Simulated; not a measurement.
TaAs$_{2}$: enthalpy under pressure, worked through

Level of theory: DFT PBE, scalar-relativistic, plane waves, PAW. (420 eV cutoff, 12×12×6 k-mesh, Gaussian smearing of 0.10 eV, no spin polarisation)

Starting point, cell and atoms relaxed:

```
CELL_PARAMETERS angstrom
4.71793 -1.70953 0.00592
4.71793 1.70953 0.00592
-3.89428 0.00000 6.80403
ATOMIC_POSITIONS crystal
Ta 0.84300 0.84300 0.80451
Ta 0.15700 0.15700 0.19549
As 0.14044 0.14044 0.52755
As 0.85956 0.85956 0.47245
As 0.59455 0.59455 0.89266
As 0.40545 0.40545 0.10734
```

Cell and atoms were relaxed at each target pressure within the start's symmetry (C2/m), at zero temperature; other phases can be more stable under pressure. H = E + PV with P the target; E is the free energy at the smearing used, whose derivative the pressure is, per atom and counted from zero pressure.

Spin–orbit coupling is left out, which can shift energies with elements as heavy as these.

```
P (GPa) V (Å³/atom) E − E0 (meV) H − H0 (meV)
      0       18.306           0.0           0.0
      2       18.034           1.7         226.8
      5       17.678           9.4         561.1
     10       17.136          34.5        1104.0
```

Task: Thermodynamics gives dH/dP = V along a relaxed path. Integrate V over P by the trapezoid rule and compare with the computed enthalpies.

Result: With 1 eV/Å³ = 160.22 GPa, each step adds the mean volume times ΔP / 160.22:
```json
{"P (GPa)": "2", "∫V dP (meV)": "226.8", "H − H0 (meV)": "226.8", "difference (meV)": "0.0"}
{"P (GPa)": "5", "∫V dP (meV)": "561.2", "H − H0 (meV)": "561.1", "difference (meV)": "0.1"}
{"P (GPa)": "10", "∫V dP (meV)": "1104.4", "H − H0 (meV)": "1104.0", "difference (meV)": "0.4"}
```

V(P) curves upward, so the trapezoid rule runs high; integrating a smooth curve through the same points puts that excess at about 0.2 meV at 10 GPa, against the 0.4 meV found.

Task: At 10 GPa, how much of the enthalpy change is stored energy and how much is the PV term?

Result: E rises by 34 meV/atom and PV is 10 × 17.136 / 160.22 = 1070 meV/atom, so PV makes 97 % of ΔH. So between rival structures at high pressure a small difference in volume can outweigh the difference in energy: 1 % of this volume is worth 10.7 meV/atom at this pressure.

Task: What bulk modulus do the lowest pressures give?

Result: From the pressures that the runs reached, -1.99 GPa (18.594 Å³) and 2.02 GPa (18.034 Å³), B = −ΔP/Δln V = 4.01 / 0.0306 = 131 GPa, a mean over that range.

Timing: 5 of the runs behind this (inputs of 6 atoms) took 2 to 4.2 min of wall time each (median 3.5 min), on one thread of AMD EPYC 9R45 (Zen 5) or Intel Xeon Platinum 8375C (Ice Lake). For example: PBE cell relaxation, 2 min. Launch command: `dft run input.yaml --threads 1 --pin off --max-ram 2560MiB --backend cpu --events-out ev --progress --plain --runs-dir out`. The hosts were shared, and the program was a development build.
